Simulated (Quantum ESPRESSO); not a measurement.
# VClO under changes of volume

One of the cells (16.445 Å³/atom); the others are scaled copies at fixed shape and fractional positions:

```xyz
6
Lattice="3.3000 0.0000 0.0000 0.0000 3.7800 0.0000 0.0000 0.0000 7.9100" Properties=species:S:1:pos:R:3 pbc="T T T"
V     1.6500    0.0000    7.0019
V     0.0000    1.8900    0.9081
Cl    0.0000    0.0000    5.3163
Cl    1.6500    1.8900    2.5937
O     0.0000    0.0000    0.3623
O     1.6500    1.8900    7.5477
```

| Quantity | Value |
| --- | --- |
| Program | Quantum ESPRESSO 7.5 |
| Functional | LDA |
| Potentials or basis | GBRV 1.5 LDA |
| Cutoff | 612 eV |
| Density cutoff | 4898 eV |
| k mesh | 6 × 5 × 3 |
| Occupations | fermi-dirac, width 0.05 eV |
| Spin | collinear spin, ferromagnetic start |
| Starting moments | [2.0, 2.0, 0.0, 0.0, 0.0, 0.0] μB |

| volume (Å³/atom) | energy over the lowest point (meV/atom) | pressure (GPa) | largest force (eV/Å) |
| --- | --- | --- | --- |
| 15.458 | 0.00 | 0.6 | 0.278 |
| 15.787 | ? | ? | ? |
| 16.116 | 8.03 | -4.5 | 0.435 |
| 16.445 | 19.31 | -6.6 | 0.520 |
| 16.774 | 34.77 | -8.5 | 0.621 |
| 17.103 | 53.94 | -10.2 | 0.778 |
| 17.432 | 76.40 | -11.7 | 0.923 |

What does the run at 15.787 Å³/atom give?

Energy over the lowest point 1.40 meV/atom; pressure -2.1 GPa; largest force 0.340 eV/Å.

Worked out: A Birch-Murnaghan fit of order 3 (a polynomial in V^(-2/3)) to the other rows has its minimum at 15.54 Å³/atom with B0 = V·E''(V) = 131 GPa and B' = 4.4 at fixed shape and positions, which overstates the stiffness. It gives 1.40 meV/atom at 15.787 Å³/atom, against the run's 1.40, and -dE/dV = -2.0 GPa, against -2.1.

Energies are extrapolated to zero smearing.

Run times: 7 timed runs behind this (LDA single point; inputs of 6 atoms) took 59 to 73 s of wall time each (median 63 s), on 2 MPI ranks of Arm Neoverse V2. Launch command: `OMP_NUM_THREADS=1 mpirun -n 2 pw.x -nk 2 -in pw.in > pw.out`. The hosts were shared with other jobs.
